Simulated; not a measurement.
Cell and atoms are relaxed with the symmetry kept. Start:

```cif
data_structure
_symmetry_space_group_name_H-M 'P 1'
_symmetry_Int_Tables_number 1
_cell_length_a 5.0537
_cell_length_b 5.0537
_cell_length_c 5.0537
_cell_angle_alpha 138.945
_cell_angle_beta 138.945
_cell_angle_gamma 59.458
_cell_volume 55.13
loop_
_atom_site_label
_atom_site_type_symbol
_atom_site_fract_x
_atom_site_fract_y
_atom_site_fract_z
_atom_site_occupancy
Sc1 Sc 0.00000 0.00000 0.00000 1
Au1 Au 0.66311 0.66311 0.00000 1
Au2 Au 0.33689 0.33689 0.00000 1
```

All numbers below come from DFT PBE, scalar-relativistic, plane waves, PAW.

Settings: cutoff 420 eV, Γ-centred mesh 16×16×16 on the computed 3-atom cell, Gaussian smearing of 0.10 eV; no spin polarisation.

Task: What does it relax to?

Result: The volume rises by 0.34 Å³/atom to 18.72 Å³/atom, and the energy falls by 2.4 meV/atom. Final structure:
```
Sc Au
1.0
    -1.78480    1.78480    4.40742
     1.78480   -1.78480    4.40742
     1.78480    1.78480   -4.40742
Sc Au
1 2
Direct
  0.00000 0.00000 0.00000
  0.66299 0.66299 0.00000
  0.33701 0.33701 0.00000
```

Spin–orbit coupling is left out, which can shift energies with elements as heavy as these.

Run time: a run of the PBE cell relaxation behind this (3 atoms in its input) needed 2.1 min of wall time on one thread of Intel Xeon Platinum 8375C (Ice Lake). The command was `dft run input.yaml --threads 1 --pin off --max-ram 2560MiB --backend cpu --events-out ev --progress --plain --runs-dir out`. The host was shared, and the program was a development build.
